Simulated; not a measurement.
Input of a run:

The input input.yaml:

```yaml
crystal:
  lattice:
    - [-1.8955, 1.8955, 6.4145]
    - [1.8955, -1.8955, 6.4145]
    - [1.8955, 1.8955, -6.4145]
  atoms:
    - { symbol: Ni, position: [0.25, 0.75, 0.5], spin: 1.0 }
    - { symbol: Ni, position: [0.75, 0.25, 0.5], spin: 1.0 }
    - { symbol: K, position: [0.0, 0.0, 0.0] }
    - { symbol: S, position: [0.64, 0.64, 0.0] }
    - { symbol: S, position: [0.36, 0.36, 0.0] }
hamiltonian:
  xc: r2scan
  pseudopotentials: { kind: paw }
magnetization:
  spin_polarized: true
kpoints:
  mp_grid: { grid: [10, 10, 10] }
scf:
  occupations: { method: fermi_dirac, width: 0.05 }
output:
  forces: true
  stress: true
  eigenvalues: true
  write_density: true
  write_potential: true
  elf: true
  volumetric_format: npy
relax:
  f_tol: 0.01
  max_steps: 40
  cell: { stress_tol: 0.05 }
```

Potentials or basis: built-in PAW.

Run with:

```sh
$ dft run input.yaml --threads 2 --pin off --max-ram 5632MiB --backend cpu --events-out ev --progress --plain --runs-dir out
```

Problem. What does it give for the relaxed cell?

Solution. a = 7.076 Å, b = 7.076 Å, c = 7.076 Å, α = 149.63°, β = 149.63°, γ = 43.48°.

Problem. Predict the absolute moment.

Solution. 3.00 μB per cell.

Problem. What does it give for the space group after relaxing (to 0.05 Å)?

Solution. I4/mmm (No. 139).

Final structure:
```cif
data_structure
_symmetry_space_group_name_H-M 'P 1'
_symmetry_Int_Tables_number 1
_cell_length_a 7.0762
_cell_length_b 7.0762
_cell_length_c 7.0762
_cell_angle_alpha 149.630
_cell_angle_beta 149.630
_cell_angle_gamma 43.484
_cell_volume 90.32
loop_
_atom_site_label
_atom_site_type_symbol
_atom_site_fract_x
_atom_site_fract_y
_atom_site_fract_z
_atom_site_occupancy
Ni1 Ni 0.25000 0.75000 0.50000 1
Ni2 Ni 0.75000 0.25000 0.50000 1
K1 K 0.00000 0.00000 0.00000 1
S1 S 0.64876 0.64876 0.00000 1
S2 S 0.35124 0.35124 0.00000 1
```

Caveat: the magnetic or orbital state may not be the lowest.

The r2SCAN cell relaxation behind this (5 atoms in its input) took 5.5 min of wall time on 2 threads of Intel Xeon Platinum 8488C (Sapphire Rapids), with a peak memory of 1.2 GiB. The host was shared with other jobs. The program was a development build.
